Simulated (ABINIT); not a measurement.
Runs of ABINIT 10.8.3 (patched build) on TiSe2. Symmetry: P-3m1, No. 164, trigonal system. The conventional cell has a = 3.536 Å, b = 3.536 Å, c = 6.004 Å, α = 90.00°, β = 90.00°, γ = 120.00°. Se (site symmetry 3m) is surrounded by 3 Ti at 2.55 Å. Ti (site symmetry -3m) has 6 Se at 2.55 Å as nearest neighbours. 

```tsv
potentials or basis	cutoff (eV)	fine-grid cutoff	gap on the mesh (eV)	pressure (GPa)	largest force (eV/Å)
PseudoDojo NC SR PBE v0.4.1 standard	1170	-	none	1.5	0.07
SPMS NC PBE v1.0	925	-	none	1.5	0.08
SG15 NC PBE v1.2	707	-	none	1.5	(a)
JTH PAW PBE v2.0	408	816.342 eV	none	1.5	0.08
unnamed-code NC PBE	1170	-	none	1.4	0.07
```

Alike in all rows: task single point; level PBE; no spin polarisation; cell as given; k mesh 9 × 9 × 5; smearing fermi-dirac 0.05 eV.

Problem. Estimate the missing entries.

Solution. (a) 0.09.

Caveats: this functional lacks dispersion, which binds the layers, so the pressure and a relaxed spacing across them are unreliable.

A k mesh can miss the band edges, and the runs leave out spin-orbit coupling on Se.

A gap of «none» marks a metal or a gap under the smearing width.

The runs don't all hold the same shells in valence.

Time and hardware: 5 timed runs behind this (PBE single point; inputs of 3 atoms) took 38 s to 6.8 min of wall time each (median 4.2 min), on one thread of Arm Neoverse V1. Launch command: `abinit run.abi > log 2>&1`. The hosts were shared with other jobs, which can slow a run.
